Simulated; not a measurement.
All numbers below come from DFT PBE, scalar-relativistic, plane waves, PAW, and for the lanthanide a 4f-in-core norm-conserving potential. All cells share a 770 eV cutoff and Γ-centred k meshes spaced at most about 0.3 Å⁻¹ (about 0.25 or finer for metals, 2π included). No spin polarisation.

Each guess is relaxed in cell and atoms at zero pressure, on a coarse mesh first where it starts far from rest and then on a converged one. The steps can't lower the symmetry of the start, but it can rise. Energies are static (0 K, no zero-point motion).

This guess for ErBi isn't its lowest structure:

```cif
data_structure
_symmetry_space_group_name_H-M 'P 1'
_symmetry_Int_Tables_number 1
_cell_length_a 4.3486
_cell_length_b 4.3486
_cell_length_c 5.9665
_cell_angle_alpha 90.000
_cell_angle_beta 90.000
_cell_angle_gamma 120.000
_cell_volume 97.71
loop_
_atom_site_label
_atom_site_type_symbol
_atom_site_fract_x
_atom_site_fract_y
_atom_site_fract_z
_atom_site_occupancy
Er1 Er 0.00000 0.00000 0.00000 1
Er2 Er 0.00000 0.00000 0.50000 1
Bi1 Bi 0.33333 0.66667 0.25000 1
Bi2 Bi 0.66667 0.33333 0.75000 1
```

Question: What does it relax into?

Answer: P6_3/mmc at 24.4 Å³/atom → P6_3/mmc (nickel arsenide type) at 31.8 Å³/atom. Conventional cell: a = 4.431 Å, c = 7.470 Å. Around Er lie 6 Bi at 3.17 Å and 2 Er at 3.73 Å; Bi has 6 Er at 3.17 Å.

```
CELL_PARAMETERS angstrom
4.43132 0.00000 0.00000
-2.21566 3.83763 0.00000
0.00000 0.00000 7.46971
ATOMIC_POSITIONS crystal
Er 0.00000 0.00000 0.00000
Er 0.00000 0.00000 0.50000
Bi 0.33333 0.66667 0.25000
Bi 0.66667 0.33333 0.75000
```

Question: Compare it with the lowest ErBi structure at this level.

Answer: It lies 32 meV/atom above the lowest of the 4 forms computed, a structure that the Crystallography Open Database (COD) lists, of the rock salt type. Space group Fm-3m (No. 225), cubic, a = 6.277 Å. Around Er lie 6 Bi at 3.14 Å; around Bi lie 6 Er at 3.14 Å. That form has 30.9 Å³/atom and no gap on its mesh, nor has the guess's end. Counting all near atoms (those within 1.25 times the shortest distance at each site; a plus sign parts nearer from farther groups), the guess's end has Er 6+2, Bi 6 and the lowest form has Er 6, Bi 6.

Spin–orbit coupling, which can matter for Bi, is left out. Some candidate types were left out of the draw beforehand, so a known form may be missing.

The lanthanide is trivalent by construction, without f bands, f moments or other valences.
